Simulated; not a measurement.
BaCd2P2:

```
CELL_PARAMETERS angstrom
4.43720 0.00000 0.00000
-2.21860 3.84273 0.00000
0.00000 0.00000 7.61485
ATOMIC_POSITIONS crystal
Ba 0.00000 0.00000 0.00000
Cd 0.33333 0.66667 0.63031
Cd 0.66667 0.33333 0.36969
P 0.33333 0.66667 0.26843
P 0.66667 0.33333 0.73157
```

The cell comes from a database or a generator and needn't be the stable form of this composition.

```yaml
Program: an electronic-structure code
Task: single point
Functional: PBE
Potentials_or_basis: built-in PAW
Cutoff: "420 eV (not typed: the program's choice for these potentials)"
k_mesh: 7 × 7 × 4
Occupations: fermi-dirac, width 0.05 eV
Spin: no spin polarisation
```

On this cell: pressure 0.3 GPa; largest force 0.156 eV/Å; band gap on the k mesh 0.74 eV, indirect (least direct gap 0.75 eV).

The same run follows on a disturbed copy (atoms moved at random, drawn with an rms of 0.05 Å):

```
CELL_PARAMETERS angstrom
4.43720 0.00000 0.00000
-2.21860 3.84273 0.00000
0.00000 0.00000 7.61485
ATOMIC_POSITIONS crystal
Ba 0.99238 0.00539 0.99817
Cd 0.34626 0.67607 0.63015
Cd 0.65106 0.32026 0.36808
P 0.32910 0.65447 0.26845
P 0.66274 0.32935 0.72931
```

What does the disturbed cell give?

The energy moves by +4.8 meV/atom; pressure 0.4 GPa; largest force 0.324 eV/Å; band gap on the k mesh 0.70 eV, indirect (least direct gap 0.72 eV).

Forces on the atoms (eV/Å):
```
Ba   0.102 -0.109  0.026
Cd  -0.184 -0.225  0.002
Cd   0.199  0.062 -0.048
P   -0.221  0.061 -0.202
P    0.103  0.212  0.222
```

Stress tensor (GPa, compression positive):
```
 0.17 -0.28  0.18
-0.28  0.61  0.17
 0.18  0.17  0.39
```

Caveats: odd divisions of the mesh miss points on the zone boundary, where band edges often lie, so the gap on the mesh can be too wide; spin-orbit coupling is left out, which moves the levels of the heavy elements.

A k mesh can miss the band edges.

Of two timed runs behind this (PBE single point; inputs of 5 atoms), the shorter took 7.1 s of wall time and the longer 23 s, on 2 threads of Intel Xeon at 2.7 GHz. Launch command: `dft run input.yaml --threads 2 --pin off --max-ram 5120MiB --backend cpu --events-out ev --progress --plain --runs-dir out`. The hosts were shared with other jobs. The program was a development build.
